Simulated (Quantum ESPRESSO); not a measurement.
LaN: dielectric tensor and Born charges under several settings

```
CELL_PARAMETERS angstrom
4.45848 0.00000 0.00000
0.00000 4.45848 0.00000
0.00000 0.00000 3.75611
ATOMIC_POSITIONS crystal
La 0.00000 0.50000 0.73851
La 0.50000 0.00000 0.26149
N 0.00000 0.00000 0.00000
N 0.50000 0.50000 0.00000
```

The cell comes from a database or a generator and needn't be the stable form of this composition.

All runs used Quantum ESPRESSO 7.5; k mesh 6 × 6 × 6, shifted; given cell; no spin polarisation; cutoff 612 eV; occupations smeared at first, fixed for the response.

| level | potentials | pressure (GPa) | ε∞ (diagonal) | Born charge of atom 1 (e) | sum of the Born charges (e) |
| --- | --- | --- | --- | --- | --- |
| LDA | GBRV 1.5 LDA | -6.3 | 10.69, 10.69, 7.55 | 4.01 | 0.01 |
| PBEsol | GBRV 1.5 PBEsol | -3.8 | 10.69, 10.69, 7.53 | 4.01 | 0.01 |
| WC | GBRV 1.5 PBE | -3.2 | 10.72, 10.72, 7.54 | 4.01 | 0.02 |
| BLYP | GBRV 1.5 PBE | 5.5 | 10.16, 10.16, 7.23 | 4.04 | 0.01 |
| AM05 | GBRV 1.5 PBE | ? | ? | ? | ? |

Q: What stands in the row left open?

A: Pressure -3.3 GPa; ε∞ 10.69, 10.69, 7.48; Born charge of atom 1 4.01 e; sum of the Born charges 0.02 e.

Caveats: the cell is more than 3 GPa from zero pressure, which shifts response properties; the potentials were made for another functional, which shifts forces and pressure (some runs).

For the row left open. Caveat: the potentials were made for another functional, which shifts forces and pressure; the cell is more than 3 GPa from zero pressure, which shifts response properties.

Timing: 5 timed runs behind this (inputs of 4 atoms) took 14 to 18 min of wall time each (median 16 min), on one thread of Intel Xeon at 2.5 GHz (Skylake/Cascade Lake). The hosts were shared, so the times are rough.
